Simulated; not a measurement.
## ZrO2: band structure with PBE

**What was measured.**

“The Role of Oxygen Vacancies in Phase Transition and the Optical Absorption Properties within Nanocrystalline ZrO2”, 2024, pmc:11173411 quotes, for a bulk crystal of ZrO2: band gap 5.83 eV (direct).

The system is ZrO2.

```
Zr O
1.0
     5.14870    0.00000    0.00000
     0.00000    5.20230    0.00000
    -0.84776    0.00000    5.25516
Zr O
4 8
Cartesian
  0.8210 2.3946 3.7259
  3.0560 4.9958 4.1568
  3.4799 2.8077 1.5293
  1.2449 0.2065 1.0983
  -0.3601 0.8766 4.4474
  4.2372 3.4777 3.4353
  4.6611 4.3257 0.8077
  0.0637 1.7246 1.8199
  1.4816 3.8710 5.1459
  2.3954 1.2699 2.7369
  2.8193 1.3313 0.1093
  1.9055 3.9324 2.5183
```

* Program: an electronic-structure code
* Task: band structure
* Functional: PBE
* Potentials or basis: built-in PAW
* Cutoff: 420 eV (not typed: the program's choice for these potentials)
* k mesh: 5 × 5 × 5
* Occupations: fermi-dirac, width 0.05 eV
* Spin: no spin polarisation
* Path: [["G", "Y", "H", "C", "E", "M1", "A", "X", "H1"], ["M", "D", "Z"], ["Y", "D"]]
* Points for each segment of the path: 10

```json
{
 "Pressure": "4.9 GPa",
 "Largest force": "0.139 eV/Å",
 "Band gap on the k mesh": "3.69 eV, indirect (least direct gap 3.75 eV)",
 "Band gap along the path": "3.67 eV, indirect (least direct gap 3.72 eV)"
}
```

Forces in eV/Å, atoms in the order of the input:
```
Zr   0.001 -0.111  0.084
Zr  -0.001 -0.111 -0.084
Zr  -0.001  0.111 -0.084
Zr   0.001  0.111  0.084
O   -0.050  0.011 -0.076
O    0.050  0.011  0.076
O    0.050 -0.011  0.076
O   -0.050 -0.011 -0.076
O   -0.032 -0.112 -0.032
O    0.032 -0.112  0.032
O    0.032  0.112  0.032
O   -0.032  0.112 -0.032
```

Stress tensor (GPa, compression positive):
```
 4.79  0.00 -0.34
 0.00  5.28  0.00
-0.34  0.00  4.68
```

Levels at the corners of the path, in eV from the valence-band top:
```
point  band 45  band 46  band 47  band 48  band 49  band 50  band 51  band 52
    Γ    -0.59    -0.50    -0.21     0.00     4.04     4.38     4.66     4.93
    Y    -0.75    -0.75    -0.46    -0.46     4.26     4.26     4.54     4.54
    H    -0.99    -0.72    -0.62    -0.33     3.80     3.96     4.84     4.90
    C    -0.93    -0.93    -0.47    -0.47     3.86     3.86     4.90     4.90
    E    -1.00    -1.00    -0.69    -0.69     4.10     4.10     4.63     4.63
   M1    -0.99    -0.99    -0.67    -0.67     4.11     4.11     4.66     4.66
    A    -0.93    -0.93    -0.56    -0.56     4.30     4.30     4.63     4.63
    X    -0.71    -0.55    -0.41    -0.07     3.67     4.54     4.58     4.76
   H1    -0.99    -0.72    -0.62    -0.33     3.80     3.96     4.84     4.90
    M    -0.99    -0.99    -0.67    -0.67     4.11     4.11     4.66     4.66
    D    -0.88    -0.88    -0.64    -0.64     4.37     4.37     4.52     4.52
    Z    -0.82    -0.82    -0.43    -0.43     4.52     4.52     4.90     4.90
    Y    -0.75    -0.75    -0.46    -0.46     4.26     4.26     4.54     4.54
    D    -0.88    -0.88    -0.64    -0.64     4.37     4.37     4.52     4.52
```

It took 34 s on 2 threads of Arm Neoverse V1, with other jobs on the host, peak memory 0.79 GiB.

Against the measured gap of ZrO2, 5.83 eV (direct; quoted in “The Role of Oxygen Vacancies in Phase Transition and the Optical Absorption Properties within Nanocrystalline ZrO2”, 2024, pmc:11173411), the calculated 3.67 eV is off by -2.16 eV. Spin-orbit coupling on Zr is left out. The value is that of PBE, without temperature or zero-point motion. Semilocal functionals fall short of measured gaps as a rule.

Caveat: the pressure holds a Pulay correction of +0.7 GPa for the finite cutoff.
